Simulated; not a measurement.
## NiHg, one cell by several methods

```
Ni Hg
1.0
     3.03892    0.00000    0.00000
     0.00000    3.03892    0.00000
     0.00000    0.00000    3.19221
Ni Hg
1 1
Direct
  0.50000 0.50000 0.50000
  0.00000 0.00000 0.00000
```

Atoms are numbered in the order listed.

The cell is the one relaxed in the Materials Project (mp-1057320), not relaxed further here; entries there can be hypothetical. The listed cell was then made from it by scaling, straining or moving an atom.

Spin polarisation is left out, and whether a magnetic state lies lower isn't shown here.

No spin–orbit coupling, which matters for the heavy atoms here.

Methods: DFT, r2SCAN, PAW with the program's default frozen-core files, scalar-relativistic; DFT, r2SCAN, all-electron LAPW, scalar-relativistic.

For PAW: a Γ-centred 11×11×10 k mesh, Fermi–Dirac smearing of 0.05 eV, cutoff 500 eV, no spin polarisation; the PAW files were made with PBE, and the program remakes their frozen cores for this functional. LAPW targets a basis error of 0.25 meV/atom. The runs share mesh, smearing and spin set-up. Plane-wave (PAW) pressures include the program's estimate of the Pulay term.

Stress and pressure are positive in compression.

The change that made this cell: volume scaled by 0.9405.

PAW results:

```
       quantity   PAW
 pressure (GPa)  3.16
stress xx (GPa)  3.38
stress zz (GPa)  2.71
```

Q: What does LAPW (all electrons) give for the same quantities?

A: 
```json
{"quantity": "pressure (GPa)", "LAPW": "3.21"}
{"quantity": "stress xx (GPa)", "LAPW": "3.43"}
{"quantity": "stress zz (GPa)", "LAPW": "2.76"}
```

Timing: of two timed runs behind this (inputs of 2 atoms), the shorter took 18 s of wall time and the longer 80 s, on one thread (processor not recorded). The program was a development build.
